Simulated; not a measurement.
Crystal: VS2.

```
CELL_PARAMETERS angstrom
3.26967 0.00000 0.00000
-1.63483 2.83161 0.00000
0.00000 0.00000 5.93307
ATOMIC_POSITIONS crystal
V 0.00000 0.00000 0.00000
S 0.33333 0.66667 0.23938
S 0.66667 0.33333 0.76062
```

The cell is a database's computed one.

```yaml
Program: an electronic-structure code
Task: relaxation of cell and atoms
Functional: revPBE
Potentials_or_basis: built-in PAW
Cutoff: "420 eV (not typed: the program's choice for these potentials)"
k_mesh: 9 × 9 × 5
Occupations: fermi-dirac, width 0.05 eV
Spin: collinear spin, ferromagnetic start
Starting_moments: "[2.0, 0.0, 0.0] μB"
```

At the start: volume 18.31 Å³/atom.

**Question.** How do energy, volume and symmetry change on relaxing?

**Answer.** It ends after 18 steps and the volume is 24.23 Å³/atom (+32.3 %); space group P-3m1 (No. 164, to 0.05 Å); moment 0.64 μB per cell.

Step by step:
| step | energy change (eV) | largest force (eV/Å) | volume (Å³) |
| --- | --- | --- | --- |
| 1 | 0.0000 | 0.2223 | 54.93 |
| 2 | -0.0418 | 0.0430 | 56.47 |
| 3 | -0.0639 | 0.0393 | 58.98 |
| 4 | -0.0720 | 0.0770 | 61.21 |
| 5 | -0.0724 | 0.0189 | 61.72 |
| 6 | -0.0725 | 0.0011 | 61.54 |
| 7 | -0.0832 | 0.0034 | 61.54 |
| 8 | -0.0906 | 0.0014 | 63.51 |
| 9 | -0.0958 | 0.0492 | 66.09 |
| 10 | -0.0967 | 0.0120 | 67.35 |
| 11 | -0.0965 | 0.0190 | 68.06 |
| 12 | -0.0966 | 0.0005 | 67.92 |
| 13 | -0.1004 | 0.0008 | 67.92 |
| 14 | -0.1016 | 0.0013 | 69.19 |
| 15 | -0.1024 | 0.0414 | 71.77 |
| 16 | -0.1024 | 0.0118 | 72.56 |
| 17 | -0.1024 | 0.0016 | 72.70 |
| 18 | -0.1038 | 0.0022 | 72.70 |

Final structure:
```
V S
1.0
     3.22592    0.00000    0.00000
    -1.61296    2.79373    0.00000
     0.00000    0.00000    8.06644
V S
1 2
Direct
  0.00000 0.00000 0.00000
  0.33333 0.66667 0.18154
  0.66667 0.33333 0.81846
```

Caveat: the volume moved by over 15 %; the plane-wave basis is chosen anew once the cell has moved, so the energies of steps on either side of that aren't comparable; this functional lacks dispersion, which binds the layers, so the pressure and a relaxed spacing across them are unreliable, and here the layers came unbound; the PAW data sets come from PBE, with cores solved anew for the run's functional, which leaves a small shift of forces and pressure.

Timing: the revPBE cell relaxation behind this (3 atoms in its input) took 44 s on 2 threads of Intel Xeon Platinum 8488C (Sapphire Rapids), with a peak memory of 0.48 GiB. The command was `dft run input.yaml --threads 2 --pin off --max-ram 5632MiB --backend cpu --events-out ev --progress --plain --runs-dir out`. The host was shared, and the program was a development build.
